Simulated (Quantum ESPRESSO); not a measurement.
LiO:

```
CELL_PARAMETERS angstrom
2.67161 0.00000 0.00000
0.00000 2.67161 0.00000
0.00000 0.00000 2.13188
ATOMIC_POSITIONS crystal
O 0.50000 0.50000 0.50000
Li 0.00000 0.00000 0.00000
```

The cell comes from a database or a generator and needn't be the stable form of this composition.

```yaml
Program: Quantum ESPRESSO 7.5
Task: single point
Functional: PBE
Potentials_or_basis: SSSP 1.3 efficiency PBE
Cutoff: 748 eV
Density_cutoff: 5987 eV
k_mesh: 10 × 10 × 12
Occupations: fermi-dirac, width 0.05 eV
Spin: no spin polarisation
```

On this cell: pressure -1.7 GPa; largest force under 0.003 eV/Å; band gap on the k mesh none (metal or under the smearing width).

The same run follows on a disturbed copy (atoms moved at random, drawn with an rms of 0.05 Å):

```xyz
2
Lattice="2.6716 0.0000 0.0000 0.0000 2.6716 0.0000 0.0000 0.0000 2.1319" Properties=species:S:1:pos:R:3 pbc="T T T"
O     1.3427    1.3011    1.0536
Li    0.0386    0.0438   -0.0383
```

Task: What does the disturbed cell give?

Result: The energy (extrapolated to zero smearing) moves by +2.7 meV/atom; pressure -1.3 GPa; largest force 0.125 eV/Å; band gap on the k mesh none (metal or under the smearing width).

Forces on the atoms (eV/Å):
```
O    0.048  0.112 -0.025
Li  -0.048 -0.112  0.025
```

Stress tensor (GPa, compression positive):
```
 0.56  0.31 -0.06
 0.31  0.40 -0.14
-0.06 -0.14 -4.98
```

Caveats: an odd number of electrons without spin polarisation forces a metal; a magnetic or distorted state may lie lower.

Run times: of two timed runs behind this (PBE single point; inputs of 2 atoms), the shorter took 8.4 s of wall time and the longer 38 s, on one thread of AMD EPYC 9R14 (Zen 4) or Arm Neoverse V2. Launch command of the longer: `OMP_NUM_THREADS=1 pw.x -in pw.in > pw.out`. The hosts were shared, so the times are rough.
